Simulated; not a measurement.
Ba: relaxation of cell and atoms with r2SCAN

The system is Ba.

```
Ba
1.0
    -2.50650    2.50650    2.50650
     2.50650   -2.50650    2.50650
     2.50650    2.50650   -2.50650
Ba
1
Direct
  0.00000 0.00000 0.00000
```

```yaml
Program: an electronic-structure code
Task: relaxation of cell and atoms
Functional: r2SCAN
Potentials_or_basis: built-in PAW
Cutoff: "500 eV (not typed: the program's choice for these potentials)"
k_mesh: 8 × 8 × 8
Occupations: fermi-dirac, width 0.05 eV
Spin: no spin polarisation
Target_pressure: 30 GPa
Target_pressure_GPa: 30
```

The relaxed volume is 24.24 Å³/atom. The relaxed cell is a = 3.158 Å, b = 3.158 Å, c = 3.158 Å, α = 109.47°, β = 109.47°, γ = 109.47°. The space group after relaxing (to 0.05 Å) is Im-3m (No. 229). The energy change on relaxing (the enthalpy is what falls) is +1970.9 meV/atom and the ionic steps are 11. The pressure after relaxing is 30.0 GPa and the band gap on the k mesh is none (metal or under the smearing width).

The path:
| step | energy change (eV) | largest force (eV/Å) | volume (Å³) |
| --- | --- | --- | --- |
| 1 | 0.0000 | 0.0000 | 62.99 |
| 2 | 0.0579 | 0.0000 | 54.22 |
| 3 | 0.2132 | 0.0000 | 46.30 |
| 4 | 0.4858 | 0.0000 | 39.20 |
| 5 | 0.8899 | 0.0000 | 32.86 |
| 6 | 1.4926 | 0.0000 | 27.24 |
| 7 | 2.1549 | 0.0000 | 23.33 |
| 8 | 1.9068 | 0.0000 | 24.59 |
| 9 | 1.9562 | 0.0000 | 24.32 |
| 10 | 1.9703 | 0.0000 | 24.24 |
| 11 | 1.9709 | 0.0000 | 24.24 |

Final structure:
```yaml
crystal:
  lattice:
    - [-1.82315, 1.82315, 1.82315]
    - [1.82315, -1.82315, 1.82315]
    - [1.82315, 1.82315, -1.82315]
  atoms:
    - { symbol: Ba, position: [0.00000, 0.00000, 0.00000] }
```

Levels at points of the mesh, in eV from the Fermi level:
```
              k point  band 2  band 3  band 4  band 5  band 6  band 7  band 8  band 9
   (0.00, 0.00, 0.00)  -12.13  -12.13  -12.13   -0.59    2.46    2.46    2.46    4.73
  (0.00, 0.00, -0.50)  -17.64  -13.82  -12.39   -2.35   -0.64    4.81    5.70    6.95
(-0.50, -0.50, -0.50)  -15.71  -15.71  -15.71   -3.94   -3.94    6.37    7.14    7.14
```

Wall time 16 s on 2 threads of Arm Neoverse V2 (shared host), peak memory 0.46 GiB.

Caveat: the volume moved by over 15 %; the plane-wave basis is chosen anew once the cell has moved, so the energies of steps on either side of that aren't comparable; the PAW data sets come from PBE, with cores solved anew for the run's functional, which leaves a small shift of forces and pressure. Spin-orbit coupling is left out, which matters for the levels of Ba.
